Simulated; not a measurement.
A crystal relaxed with r2SCAN has space group Imma (No. 74) and a = 5.248 Å, b = 9.507 Å, c = 8.901 Å.

```tsv
atom	site	x	y	z
Si	8h	0.0000	0.0835	0.8442
Xx	4e	0.5000	0.7500	0.3782
Xx	8g	0.7500	0.0407	0.7500
Xx	4a	0.0000	0.0000	0.0000
```

r2SCAN gives a direct gap of 6.17 eV at Γ. With HSE06 the gap is 7.17 eV and direct, at Γ. Meshes: r2SCAN 6×6×6, HSE06 4×4×4. r2SCAN's ε∞ is 1.9 along all three axes, to this precision.

Q: Which element is Xx?
A. O
B. Se
C. Te
D. S

A: A. Xx is O: SiO₂ (Imma) from a database of computed structures. Around Si lie 4 O at 1.60–1.61 Å; around O lie 2 Si at 1.61 Å; around O lie 2 Si at 1.60 Å.

No spin polarisation and no zero-point or thermal motion.

For a response run the program warns that the ground state's bands aren't all converged, so ε∞ carries an extra error.

Time and hardware: 7 timed runs behind this (inputs of 12 atoms) took 6.2 s to 2.6 min of wall time each (median 32 s), on one NVIDIA H100 GPU, with 2 threads of AMD EPYC 7R13 (Zen 3). The hosts were shared, and the program was a development build.
